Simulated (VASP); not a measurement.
Crystal: Pd3Au.

```xyz
4
Lattice="3.9677 0.0000 0.0000 0.0000 3.9677 0.0000 0.0000 0.0000 3.9677" Properties=species:S:1:pos:R:3 pbc="T T T"
Pd    1.9838    1.9838    0.0000
Pd    1.9838    0.0000    1.9838
Pd    0.0000    1.9838    1.9838
Au    0.0000    0.0000    0.0000
```

The cell comes from a database or a generator and needn't be the stable form of this composition.

| Quantity | Value |
| --- | --- |
| Program | VASP 6.6.1 |
| Task | relaxation of cell and atoms |
| Functional | PBE |
| Potentials or basis | VASP PAW PBE potentials, release 64 (Pd, Au) |
| Cutoff | 600 eV |
| k mesh | 4 × 4 × 4 |
| Occupations | gaussian, width 0.1 eV |
| Spin | no spin polarisation |

At the start: pressure 4.4 GPa; volume 15.62 Å³/atom.

Task: Where does the relaxation end?

Result: Over 3 steps the energy falls by 5.4 meV/atom and the volume is 16.03 Å³/atom (+2.6 %); space group Pm-3m (No. 221, to 0.05 Å).

The path:
```csv
step,energy change (eV),largest force (eV/Å),pressure (GPa),volume (Å³)
1,0.0000,0.0000,4.37,62.46
2,0.0159,0.0000,-5.01,66.39
3,-0.0216,0.0000,-0.04,64.10
```

Final structure:
```yaml
crystal:
  lattice:
    - [4.00212, 0.00000, 0.00000]
    - [0.00000, 4.00212, 0.00000]
    - [0.00000, 0.00000, 4.00212]
  atoms:
    - { symbol: Pd, position: [0.50000, 0.50000, 0.00000] }
    - { symbol: Pd, position: [0.50000, 0.00000, 0.50000] }
    - { symbol: Pd, position: [0.00000, 0.50000, 0.50000] }
    - { symbol: Au, position: [0.00000, 0.00000, 0.00000] }
```

Caveat: the k mesh is coarse (spacing up to 0.40 Å⁻¹), so the values aren't converged.

Run time: the PBE cell relaxation behind this (4 atoms in its input) took 69 s (wall time) on one MPI rank of Intel Xeon Platinum 8375C (Ice Lake). Launch command: `mpirun -np 1 vasp_std > vasp.out`. The host was shared with other jobs, which can slow a run.
